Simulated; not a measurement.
**Kick along a soft mode, then relaxed in SiO$_{2}$**

Method: DFT r2SCAN, scalar-relativistic, plane waves, PAW. The runs took a 500 eV cutoff, a Γ-centred 6×6×6 mesh and Gaussian smearing (0.05 eV). No spin polarisation. Energies are free energies at this smearing, counted from the undisturbed cell; pressure is positive in compression.

The undisturbed cell (relaxed at this level; this form isn't the usual structure):

```yaml
crystal:
  lattice:
    - [3.97848, 2.29698, 2.61617]
    - [-3.97848, 2.29698, 2.61617]
    - [0.00000, -4.59395, 2.61617]
  atoms:
    - { symbol: Si, position: [0.71533, 0.28467, 0.50000] }
    - { symbol: Si, position: [0.50000, 0.71533, 0.28467] }
    - { symbol: Si, position: [0.28467, 0.50000, 0.71533] }
    - { symbol: O, position: [0.30958, 0.69042, 0.50000] }
    - { symbol: O, position: [0.50000, 0.30958, 0.69042] }
    - { symbol: O, position: [0.69042, 0.50000, 0.30958] }
    - { symbol: O, position: [0.00000, 0.33396, 0.66604] }
    - { symbol: O, position: [0.66604, 0.00000, 0.33396] }
    - { symbol: O, position: [0.33396, 0.66604, 0.00000] }
```

The atoms are moved along a zone-centre mode of 44 cm⁻¹ (Å):

| atom | ux | uy | uz |
| --- | --- | --- | --- |
| Si1 | 0.000 | -0.041 | -0.002 |
| Si2 | 0.035 | 0.020 | -0.002 |
| Si3 | -0.035 | 0.020 | -0.002 |
| O4 | 0.000 | 0.035 | -0.076 |
| O5 | -0.030 | -0.018 | -0.076 |
| O6 | 0.030 | -0.018 | -0.076 |
| O7 | -0.110 | -0.064 | 0.079 |
| O8 | 0.110 | -0.064 | 0.079 |
| O9 | 0.000 | 0.127 | 0.079 |

Cell and atoms are then relaxed.

Does the relaxation return to the undisturbed structure?

Yes (up to a choice of domain or origin): same space group and volume, and an energy 0.0 meV/atom from it. The final space group reads R32 (tolerance 0.01 Å) and the volume changes by 0.00 %.

Final structure:

```
Si O
1.0
     3.97847    2.29697    2.61620
    -3.97847    2.29697    2.61620
     0.00000   -4.59394    2.61620
Si O
3 6
Direct
  0.71536 0.28470 0.50008
  0.50008 0.71536 0.28470
  0.28470 0.50008 0.71536
  0.30958 0.69043 0.49995
  0.49995 0.30958 0.69043
  0.69043 0.49995 0.30958
  0.99999 0.33412 0.66622
  0.66622 0.99999 0.33412
  0.33412 0.66622 0.99999
```

The relaxation, step by step (energy from the first step; small jumps at an unchanged geometry come where the plane waves are selected anew for the new cell):

| step | ΔE (meV/atom) | largest force component (eV/Å) | pressure (GPa) |
| --- | --- | --- | --- |
| 1 | 0.0 | 0.127 | -1.03 |
| 2 | -0.3 | 0.083 | -0.55 |
| 3 | -0.5 | 0.026 | 0.04 |
| 4 | -1.1 | 0.013 | 0.01 |
| 5 | -0.7 | 0.354 | -0.32 |
| 6 | -1.1 | 0.007 | 0.00 |
| 7 | -1.2 | 0.014 | -0.13 |
| 8 | -1.2 | 0.014 | 0.03 |
| 9 | -1.2 | 0.001 | 0.00 |
| 10 | -1.2 | 0.001 | 0.00 |

Cost: 1 run of about 7.6 core-minutes, on Arm Neoverse V1 (shared hosts).